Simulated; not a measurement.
# Relaxation of SiOs

Theory: DFT r2SCAN, scalar-relativistic, plane waves, PAW. (500 eV cutoff, 14×14×14 k-mesh, Gaussian smearing of 0.10 eV, no spin polarisation)

What was changed: biaxial strain in the a-b plane, c and atoms relaxed: +6.0 %.

Spin–orbit coupling is left out, which can shift energies with elements as heavy as these.

Input:

```yaml
crystal:
  lattice:
    - [3.1117786574, 0.0, 0.0]
    - [0.0, 3.1117786574, 0.0]
    - [0.0, 0.0, 2.8299571941]
  atoms:
    - { symbol: Si, position: [0.5, 0.5, 0.5] }
    - { symbol: Os, position: [0.0, 0.0, 0.0] }
basis:
  ecutwfc: 500
kpoints:
  mp_grid: { grid: [14, 14, 14] }
hamiltonian:
  xc: r2scan
scf:
  occupations: { method: gaussian, width: 0.1 }
output:
  forces: true
  stress: true
  eigenvalues: true
relax:
  adjacent_minimum: "off"
  f_tol: 0.008
  max_steps: 40
  cell: { stress_tol: 0.015, fix: [a, b, gamma] }
```

F is the free energy. Steps run on the plane waves of an earlier cell, but the last one, and at times one on the way, on a freshly chosen basis, so a repeated geometry can differ a little in energy. The held parts of the cell keep their stress, so P needn't end at zero.

Steps:

```tsv
step	F − F(1) (eV)	largest force component (eV/Å)	V (Å³/atom)	P (GPa)
1	0.0000	0.000	13.701	-18.86
2	0.0020	0.000	14.031	-24.59
3	-0.0059	0.000	13.860	-21.76
4	-0.0059	0.000	13.854	-21.65
5	-0.0060	0.000	13.854	-21.65
```

Relaxed structure:

```cif
data_structure
_symmetry_space_group_name_H-M 'P 1'
_symmetry_Int_Tables_number 1
_cell_length_a 3.1118
_cell_length_b 3.1118
_cell_length_c 2.8614
_cell_angle_alpha 90.000
_cell_angle_beta 90.000
_cell_angle_gamma 90.000
_cell_volume 27.71
loop_
_atom_site_label
_atom_site_type_symbol
_atom_site_fract_x
_atom_site_fract_y
_atom_site_fract_z
_atom_site_occupancy
Si1 Si 0.50000 0.50000 0.50000 1
Os1 Os 0.00000 0.00000 0.00000 1
```

Symmetry: P4/mmm, No. 123, tetragonal system. Conventional cell: a = 3.112 Å, b = 3.112 Å, c = 2.861 Å, α = 90.00°, β = 90.00°, γ = 90.00°. Around Si (site symmetry 4/mmm) lie 8 Os at 2.62 Å and 2 Si at 2.86 Å. Around Os (site symmetry 4/mmm) lie 8 Si at 2.62 Å and 2 Os at 2.86 Å.

The run converged. The run took about 40 core-seconds.